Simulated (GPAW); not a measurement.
A calculation with GPAW 26.7.0 of ZnPt (ASE script, structure typed inline):

File run.py:

```python
from ase import Atoms
from ase.dft.bandgap import bandgap
from ase.io import write
from ase.units import Bohr, GPa
from gpaw import GPAW, PW
from gpaw.elf import elf_from_dft_calculation

atoms = Atoms(['Pt', 'Zn'],
              cell=[[2.864, 0.0, 0.0],
                    [0.0, 2.864, 0.0],
                    [0.0, 0.0, 3.51]],
              scaled_positions=[[0.0, 0.0, 0.0],
                                [0.5, 0.5, 0.5]],
              pbc=True)

calc = GPAW(mode=PW(600),
            xc='PBE',
            kpts={'size': (9, 9, 8), 'gamma': True},
            occupations={'name': 'fermi-dirac', 'width': 0.05},
            nbands=25,
            convergence={'density': 1e-05, 'energy': 1e-05},
            maxiter=150,
            txt='gpaw.txt')
atoms.calc = calc
energy = atoms.get_potential_energy()
forces = atoms.get_forces()
stress = atoms.get_stress()
calc.write('gs.gpw')
write('result.traj', atoms)
print(f'Energy: {energy:.6f} eV')
print('Forces (eV/A):')
print(forces.round(4))
print('Stress (GPa):', (stress / GPa).round(3))
print('Fermi level:', round(calc.get_fermi_level(), 4), 'eV')
print(f'Gap: {bandgap(calc)[0]:.4f} eV, direct: {bandgap(calc, direct=True)[0]:.4f} eV')

# fields on the real-space grid
write('density.cube', atoms, data=calc.get_pseudo_density() * Bohr**3)
write('potential.cube', atoms, data=calc.get_electrostatic_potential())
write('elf.cube', atoms, data=elf_from_dft_calculation(calc).data)
```

Potentials or basis: GPAW PAW data sets (gpaw-data 1.2.1), pw.

Command:

```sh
$ OMP_NUM_THREADS=1 python run.py
```

Question: Write the same calculation in another form: native input, structure from a POSCAR.

Answer: As run:

Contents of run.py:

```python
from ase.io import read
from gpaw import PW
from gpaw.dft import DFT

atoms = read('POSCAR')

dft = DFT(atoms,
          mode=PW(600),
          xc='PBE',
          kpts={'size': (9, 9, 8), 'gamma': True},
          occupations={'name': 'fermi-dirac', 'width': 0.05},
          nbands=25,
          convergence={'density': 1e-05, 'energy': 1e-05},
          maxiter=150,
          txt='gpaw.txt')
print(f'Energy: {dft.calculate_energy():.6f} eV')
print('Forces (eV/A):')
print(dft.calculate_forces().round(4))
print('Stress (eV/A^3):', dft.calculate_stress().round(6))
dft.write_gpw_file('gs.gpw')
```

The input POSCAR:

```
ZnPt
1.0
    2.8640000000      0.0000000000      0.0000000000
    0.0000000000      2.8640000000      0.0000000000
    0.0000000000      0.0000000000      3.5100000000
Pt Zn
1 1
Direct
    0.0000000000      0.0000000000      0.0000000000
    0.5000000000      0.5000000000      0.5000000000
```

Potentials or basis: GPAW PAW data sets (gpaw-data 1.2.1), pw.

The run is started by

```console
$ OMP_NUM_THREADS=1 python run.py
```

Both were run:

|  | ASE script, structure typed inline | native input, structure from a POSCAR |
| --- | --- | --- |
| Pressure | 2.3 GPa | 2.3 GPa |
| Band gap on the k mesh | none (metal or under the smearing width) | none (metal or under the smearing width) |

Keys that steer only the numerical path or the files written may differ.

Timing: two timed runs behind this (PBE single point; inputs of 2 atoms) took 40 s of wall time each, on one thread of Arm Neoverse V1. The hosts were shared, so the times are rough.
